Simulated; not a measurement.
Ta2CN:

```
Ta N C
1.0
     3.14677    0.00000    0.00000
     0.00000    3.14677    0.00000
     0.00000    0.00000    4.45770
Ta N C
2 1 1
Direct
  0.50000 0.50000 0.50000
  0.00000 0.00000 0.00000
  0.50000 0.50000 0.00000
  0.00000 0.00000 0.50000
```

The cell comes from a database or a generator and needn't be the stable form of this composition.

- Program: an electronic-structure code
- Task: relaxation of cell and atoms
- Functional: HSE06
- Potentials or basis: built-in PAW
- Cutoff: 420 eV (not typed: the program's choice for these potentials)
- k mesh: 6 × 6 × 4
- Occupations: fermi-dirac, width 0.05 eV
- Spin: no spin polarisation

At the start: volume 11.04 Å³/atom.

Task: Where does the relaxation end?

Result: It ends after 8 steps and the volume is 10.75 Å³/atom (-2.6 %); space group P4/mmm (No. 123, to 0.05 Å).

The path:
```tsv
step	energy change (eV)	largest force (eV/Å)	volume (Å³)
1	0.0000	0.0000	44.14
2	-0.0245	0.0000	42.30
3	-0.0366	0.0000	43.04
4	-0.0367	0.0000	43.01
5	-0.0367	0.0000	43.01
6	-0.0347	0.0000	43.01
7	-0.0347	0.0000	43.00
8	-0.0347	0.0000	43.00
```

Final structure:
```
Ta N C
1.0
     3.12581    0.00000    0.00000
     0.00000    3.12581    0.00000
     0.00000    0.00000    4.40120
Ta N C
2 1 1
Direct
  0.50000 0.50000 0.50000
  0.00000 0.00000 0.00000
  0.50000 0.50000 0.00000
  0.00000 0.00000 0.50000
```

Caveat: the plane-wave basis is chosen anew once the cell has moved, so the energies of steps on either side of that aren't comparable; the pressure holds a Pulay correction of +0.3 GPa for the finite cutoff; the PAW data sets come from PBE, with cores solved anew for the run's functional, which leaves a small shift of forces and pressure.

Cost: the HSE06 cell relaxation behind this (4 atoms in its input) took 4.3 min of wall time on one NVIDIA H100 GPU, with 2 threads of AMD EPYC 7R13 (Zen 3). The host was shared, and the program was a development build.
